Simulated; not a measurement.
# InTe: equation of state

The task here is to estimate one member of a computed series from the others.

Method: DFT PBE, scalar-relativistic.

### The system as given

The structure is cubic, space group Fm-3m (No. 225). Conventional cell: a = 5.770 Å, b = 5.770 Å, c = 5.770 Å, α = 90.00°, β = 90.00°, γ = 90.00°. Around In (site symmetry m-3m) lie 6 Te at 2.88 Å. Te (site symmetry m-3m) is surrounded by 6 In at 2.88 Å.

Structure file:

```
CELL_PARAMETERS angstrom
0.00000 2.88500 2.88500
2.88500 0.00000 2.88500
2.88500 2.88500 0.00000
ATOMIC_POSITIONS crystal
In 0.00000 0.00000 0.00000
Te 0.50000 0.50000 0.50000
```

The cell comes from a crystallographic database entry that wasn't checked; take it as a given geometry, which may be far from equilibrium.

Atoms are numbered in the order of the input: In1, Te2.

The first run:

Contents of input.yaml:

```yaml
crystal:
  lattice:
    - [0.0, 2.8266069174, 2.8266069174]
    - [2.8266069174, 0.0, 2.8266069174]
    - [2.8266069174, 2.8266069174, 0.0]
  atoms:
    - { symbol: In, position: [0.0, 0.0, 0.0] }
    - { symbol: Te, position: [0.5, 0.5, 0.5] }
kpoints:
  mp_grid: { grid: [12, 12, 12] }
scf:
  occupations: { method: fermi_dirac, width: 0.03 }
hamiltonian:
  xc: pbe
  pseudopotentials: { kind: all_electron, lapw: { basis_error: 0.001 } }
output:
  forces: true
  stress: true
  eigenvalues: true
```

Among the steps run: Volume × 0.9405, LAPW; Volume × 0.9405, PAW; Volume × 0.9405, crystal datasets; Volume × 0.98, LAPW; Volume × 0.98, PAW; Volume × 1.02, LAPW; Volume × 1.02, PAW; Volume × 1.06, LAPW; Volume × 1.06, PAW; Volume × 1.06, crystal datasets.

One table of the session follows, with a row left open; its other results are not shown here.

| method | volume (Å³/atom) | pressure (GPa) |
| --- | --- | --- |
| LAPW | 22.584 | 27.94 |
| LAPW | 23.532 | 21.97 |
| LAPW | 24.013 | 19.40 |
| LAPW | 24.493 | 17.08 |
| LAPW | 25.453 | 12.99 |
| PAW | 22.584 | 27.94 |
| PAW | 23.532 | ? |
| PAW | 24.013 | 19.39 |
| PAW | 24.493 | 17.07 |
| PAW | 25.453 | 12.98 |
| crystal datasets | 22.584 | 27.94 |
| crystal datasets | 24.013 | 19.39 |
| crystal datasets | 25.453 | 12.99 |

Estimate the missing values for PAW, 23.532.

**Answer.** pressure (GPa): 21.96. In the column «pressure (GPa)» it lies between LAPW, 24.013 (19.40) and LAPW, 23.532 (21.97).

To keep in mind: Warnings in the runs' records: gradients without spin orbit, crystal datasets made.

Timing: 13 timed runs behind this (inputs of 2 atoms) needed 4.7 to 27 s of wall time each (median 15 s), on one thread (processor not recorded). The program was a development build.
